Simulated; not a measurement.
How far is PAW off for CuCl?

```yaml
crystal:
  lattice:
    - [0.00000, 2.71010, 2.79140]
    - [2.71010, 0.00000, 2.79140]
    - [2.71010, 2.71010, 0.00000]
  atoms:
    - { symbol: Cu, position: [0.00000, 0.00000, 0.00000] }
    - { symbol: Cl, position: [0.75000, 0.75000, 0.75000] }
```

Atoms are numbered in the order listed.

The geometry is COD entry 9013925, unchecked; take it as a test cell. The listed cell was then made from it by scaling, straining or moving an atom.

Methods: DFT, LDA, PAW with the program's default frozen-core files, scalar-relativistic; DFT, LDA, all-electron PAW with datasets made for the crystal, scalar-relativistic; DFT, LDA, all-electron LAPW, scalar-relativistic.

For PAW: a Γ-centred 11×11×11 k mesh, Fermi–Dirac smearing of 0.03 eV, cutoff 420 eV, no spin polarisation; the PAW files were made with PBE, and the program remakes their frozen cores for this functional. The crystal-made all-electron datasets (AE datasets) take a cutoff of 280 eV at this cell. LAPW targets a basis error of 0.25 meV/atom. The runs share mesh, smearing and spin set-up. Plane-wave (PAW) pressures include the program's estimate of the Pulay term.

Stress and pressure are positive in compression.

```tsv
quantity	PAW	AE datasets	LAPW
pressure (GPa)	-7.63	-7.62	-7.62
stress xx (GPa)	-7.42	-7.41	-7.41
stress zz (GPa)	-8.06	-8.04	-8.04
band gap (eV)	0.322	0.327	0.328
field gradient Vzz at Cu1 (10²¹ V/m²)	-0.26	-0.25	–
field gradient Vzz at Cl2 (10²¹ V/m²)	0.69	0.69	–
```

PAW's pressure differs from the LAPW value by about 0.01 GPa or less. Datasets made for the crystal and LAPW share parts of one code, so their agreement isn't an independent check.

Timing: 3 timed runs behind this (inputs of 2 atoms) took 11 to 64 s of wall time each, on one thread of Arm Neoverse V1. Launch command: `dft run input.yaml --threads 1 --pin off --max-ram 3072MiB --backend cpu --events-out ev --progress --plain --runs-dir out`. The hosts were shared with other jobs. The program was a development build.
